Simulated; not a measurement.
**Checking a converged run of VPt3**

The cell (8 atoms) is VPt3 as a measured crystal structure (space group Pm-3m, primitive cell doubled). Source: COD entry 1539289; the sample's temperature and pressure aren't taken into account, and it need not be the stable phase.

Method: DFT, PBE, PAW, plane waves, scalar-relativistic in a development build ahead of 0.2.0.

```yaml
crystal:
  lattice:
    - [-3.879, 0.0, -3.879]
    - [0.0, -3.879, 0.0]
    - [-3.879, 0.0, 3.879]
  atoms:
    - { symbol: V, position: [0.0, 0.0, 0.0], spin: 2.0 }
    - { symbol: V, position: [0.5, 0.0, 0.5], spin: -2.0 }
    - { symbol: Pt, position: [0.75, 0.5, 0.25] }
    - { symbol: Pt, position: [0.25, 0.5, 0.75] }
    - { symbol: Pt, position: [0.0, 0.0, 0.5] }
    - { symbol: Pt, position: [0.5, 0.0, 0.0] }
    - { symbol: Pt, position: [0.75, 0.5, 0.75] }
    - { symbol: Pt, position: [0.25, 0.5, 0.25] }
magnetization:
  spin_polarized: true
hamiltonian:
  xc: pbe
  pseudopotentials: { kind: paw }
basis:
  ecutwfc: 420
kpoints:
  mp_grid: { grid: [4, 6, 4] }
scf:
  occupations: { method: fermi_dirac, width: 0.05 }
  lower_state_search: "off"
output:
  forces: true
  stress: true
```

It took 15 s on 2 threads of Arm Neoverse V1 (shared host), peak memory 0.61 GiB.

The end of the output:

```
SCF converged after 18 iterations
Magnetization: 0.0000 μB (67.0000 up, 67.0000 down)
Absolute magnetization: 2.4944 μB (∫|ρ↑−ρ↓|, with the PAW one-centre terms)
Spin contamination: 0.9891 ħ² per cell (⟨S²⟩ above its minimum at these occupations)
Per-site moments (μB) at R_I (Å): [(1.0737, 1.1314), (-1.0737, 1.1314), (-1.4536e-17, 1.1314), (1.5405e-17, 1.1314), (-1.3223e-16, 1.1314), (1.3223e-16, 1.1314), (-3.0574e-18, 1.1314), (3.9264e-18, 1.1314)]
Free energy (F): -80966.153728 eV
Harris-Foulkes:  -80966.153728 eV  (|F-HF|=6.69e-10)
Internal energy: -80966.066520 eV  (E = F + TS)
E sigma→0 (E₀):  -80966.110124 eV
Entropy (-TS):   -0.087208 eV (-10.901 meV/atom)
Fermi energy:    22.561360 eV
--- Forces (eV/Å), atoms counted from 1 ---
  atom   1  V      0.00000000     0.00000000    -0.00000000
  atom   2  V     -0.00000000     0.00000000     0.00000000
  atom   3  Pt    -0.00000000     0.00000000    -0.00000000
  atom   4  Pt    -0.00000000     0.00000000     0.00000000
  atom   5  Pt    -0.00000000     0.00000000     0.00000000
  atom   6  Pt    -0.00000000     0.00000000    -0.00000000
  atom   7  Pt    -0.00000000     0.00000000    -0.00000000
  atom   8  Pt     0.00000000     0.00000000    -0.00000000
--- Stress (GPa, compression-positive) ---
        8.019392       0.000000       0.000000
        0.000000       8.167245       0.000000
        0.000000      -0.000000       8.019392
  P = ⅓ Tr σ = 8.0687 GPa (80.687 kbar)
```

The mesh is too coarse to rank close states of a metal with certainty: differences of some tens of meV/atom may change, at times in sign.

Site moments are taken inside atomic spheres and don't add up to the total.

Question: Would you trust this as the ground state? If a lower solution is known, describe it.

Answer: No, on this mesh. A state 32.5 meV/atom (0.260 eV per cell) lower exists in this cell: ferromagnetic, site moments V1 1.40, V2 1.40 μB, total 2.57 μB per cell, no gap on the k-mesh. It was reached from: parallel moments, default search for lower states [V1 2.00, V2 2.00 μB]; parallel moments, plain SCF [V1 2.00, V2 2.00 μB]. This multiple of the primitive cell fits some opposed orders; other multiples fit others. Orders that need a larger cell or non-collinear spins weren't tried.
